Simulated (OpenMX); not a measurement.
A run of OpenMX 3.8.5:

The input SiO2.dat:

```
System.CurrrentDirectory             ./
System.Name                          SiO2
DATA.PATH                            ./DFT_DATA13
level.of.stdout                      1
level.of.fileout                     1
Species.Number                       2
<Definition.of.Atomic.Species
  Si  Si7.0-s2p2d1           Si_CA13
  O   O6.0-s2p2d1            O_CA13
Definition.of.Atomic.Species>

Atoms.Number                         9
Atoms.SpeciesAndCoordinates.Unit     FRAC
<Atoms.SpeciesAndCoordinates
    1  Si    0.2843290800    0.5000000000    0.7156709200   2.000  2.000
    2  Si    0.5000000000    0.7156709200    0.2843290800   2.000  2.000
    3  Si    0.7156709200    0.2843290800    0.5000000000   2.000  2.000
    4  O     0.3335183350    0.6664816650    0.0000000000   3.000  3.000
    5  O     0.6664816650    0.0000000000    0.3335183350   3.000  3.000
    6  O     0.0000000000    0.3335183350    0.6664816650   3.000  3.000
    7  O     0.6905117700    0.5000000000    0.3094882300   3.000  3.000
    8  O     0.5000000000    0.3094882300    0.6905117700   3.000  3.000
    9  O     0.3094882300    0.6905117700    0.5000000000   3.000  3.000
Atoms.SpeciesAndCoordinates>

Atoms.UnitVectors.Unit               Ang
<Atoms.UnitVectors
     3.9755720963    2.2952976200    2.6165425814
    -3.9755720963    2.2952976200    2.6165425814
     0.0000000000   -4.5905952400    2.6165425814
Atoms.UnitVectors>

scf.XcType                           LDA
scf.SpinPolarization                 off
scf.ElectronicTemperature            580.226
scf.energycutoff                     400.0
scf.maxIter                          100
scf.EigenvalueSolver                 band
scf.Kgrid                            5 5 5
scf.Mixing.Type                      rmm-diisk
scf.Init.Mixing.Weight               0.05
scf.Min.Mixing.Weight                0.001
scf.Max.Mixing.Weight                0.3
scf.Mixing.History                   25
scf.Mixing.StartPulay                8
scf.criterion                        1.0e-8
scf.stress.tensor                    on
MD.Type                              nomd
Band.dispersion                      on
Band.Nkpath                          9
<Band.kpath
   19   0.000000  0.000000  0.000000    0.441625 -0.558375  0.441625  G P
    4   0.441625 -0.558375  0.441625    0.500000 -0.500000  0.500000  P Z
   21   0.500000 -0.500000  0.500000    0.383251  0.383251  0.383251  Z Q
   18   0.383251  0.383251  0.383251    0.000000  0.000000  0.000000  Q G
   16   0.000000  0.000000  0.000000    0.500000 -0.500000  0.000000  G F
   11   0.500000 -0.500000  0.000000    0.558375 -0.441625 -0.441625  F P1
    4   0.558375 -0.441625 -0.441625    0.616749 -0.383251 -0.383251  P1 Q1
   14   0.616749 -0.383251 -0.383251    0.500000  0.000000  0.000000  Q1 L
   16   0.500000  0.000000  0.000000    0.500000 -0.500000  0.500000  L Z
Band.kpath>
```

Potentials or basis: OpenMX 2013 LDA set, Si7.0-s2p2d1, O6.0-s2p2d1, grid cutoff 400 Ry.

Launch:

```sh
$ openmx SiO2.dat -nt 1 > SiO2.std
```

Hardware: 1 thread of AMD EPYC 9R45 96-Core Processor (Zen 5), with other jobs on the host.

**Question.** How long does it take, and how much memory?

**Answer.** It took 2.2 min on 1 thread of AMD EPYC 9R45 96-Core Processor (Zen 5) (shared host), peak memory 1.3 GiB. Counts: k points 63, basis 117, scf iterations 18.
